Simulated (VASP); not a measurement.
The system is RbCdF3.

```xyz
5
Lattice="4.4250 0.0000 0.0000 0.0000 4.4250 0.0000 0.0000 0.0000 4.4250" Properties=species:S:1:pos:R:3 pbc="T T T"
Cd    2.2125    2.2125    2.2125
Rb    0.0000    0.0000    0.0000
F     2.2125    2.2125    0.0000
F     2.2125    0.0000    2.2125
F     0.0000    2.2125    2.2125
```

The cell comes from a database or a generator and needn't be the stable form of this composition.

| Item | Value |
| --- | --- |
| Program | VASP 6.6.1 |
| Task | relaxation of cell and atoms |
| Functional | PBE |
| Dispersion | TS |
| Potentials or basis | VASP PAW PBE potentials, release 64 (Cd, Rb_sv, F) |
| Cutoff | 600 eV |
| k mesh | 5 × 5 × 5 |
| Occupations | fermi-dirac, width 0.05 eV |
| Spin | no spin polarisation |

At the start: pressure -1.3 GPa; volume 17.33 Å³/atom.

Where does the relaxation end?

Over 4 steps the energy falls by 2.1 meV/atom and the volume is 17.01 Å³/atom (-1.8 %); space group Pm-3m (No. 221, to 0.05 Å).

Step by step:
| step | energy change (eV) | largest force (eV/Å) | pressure (GPa) | volume (Å³) |
| --- | --- | --- | --- | --- |
| 1 | 0.0000 | 0.0000 | -1.35 | 86.64 |
| 2 | -0.0107 | 0.0000 | 0.20 | 84.83 |
| 3 | -0.0106 | 0.0000 | 0.11 | 84.93 |
| 4 | -0.0103 | 0.0000 | 0.00 | 85.06 |

Final structure:
```
Cd Rb F
1.0
     4.39786    0.00000    0.00000
     0.00000    4.39786    0.00000
     0.00000    0.00000    4.39786
Cd Rb F
1 1 3
Direct
  0.50000 0.50000 0.50000
  0.00000 0.00000 0.00000
  0.50000 0.50000 0.00000
  0.50000 0.00000 0.50000
  0.00000 0.50000 0.50000
```

Run time: the VASP run behind this (5 atoms in its input) took 37 s (wall time) on one MPI rank of Intel Xeon 6975P-C (Granite Rapids). Launch command: `mpirun -np 1 vasp_std > vasp.out`. The host was shared, so the time is rough.
